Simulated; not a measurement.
Random displacements in GaN

These are results of an electronic-structure code, DFT PBE, scalar-relativistic, plane waves, PAW, not measurements. The runs took a 420 eV cutoff, a Γ-centred 12×12×6 mesh and Gaussian smearing (0.05 eV). No spin polarisation. Energies are free energies at this smearing, counted from the undisturbed cell; pressure is positive in compression.

The undisturbed cell (as given, not relaxed at this level):

```
Ga N
1.0
     3.18000    0.00000    0.00000
    -1.59000    2.75396    0.00000
     0.00000    0.00000    5.16600
Ga N
2 2
Direct
  0.33333 0.66667 0.00000
  0.66667 0.33333 0.50000
  0.33333 0.66667 0.37500
  0.66667 0.33333 0.87500
```

The atoms are displaced (Å, in the unstrained cell):

```
atom ux uy uz
 Ga1  -0.172   0.110  -0.066
 Ga2   0.457   0.236   0.057
  N3  -0.098  -0.310   0.020
  N4  -0.187  -0.036  -0.011
```

Strain (Voigt, engineering shear): (-0.0061, -0.0671, 0.0356, 0.1465, 0.0201, -0.0657).

**Question.** What are the energy change, the stress and the forces?

**Answer.** ΔE = 3413.5 meV/atom; stress (xx, yy, zz, yz, xz, xy; compression positive) (185.98, 78.98, 78.09, -48.65, -121.09, 54.08) GPa; gap on the mesh 1.30 eV.
| atom | Fx (eV/Å) | Fy | Fz |
| --- | --- | --- | --- |
| Ga1 | 0.88 | -8.76 | 4.05 |
| Ga2 | -49.94 | -12.55 | 31.73 |
| N3 | 49.19 | 12.79 | -33.00 |
| N4 | -0.12 | 8.52 | -2.79 |

Cost: 1 run of about 0.32 core-minutes, on Intel Xeon 6975P-C (Granite Rapids) (shared hosts).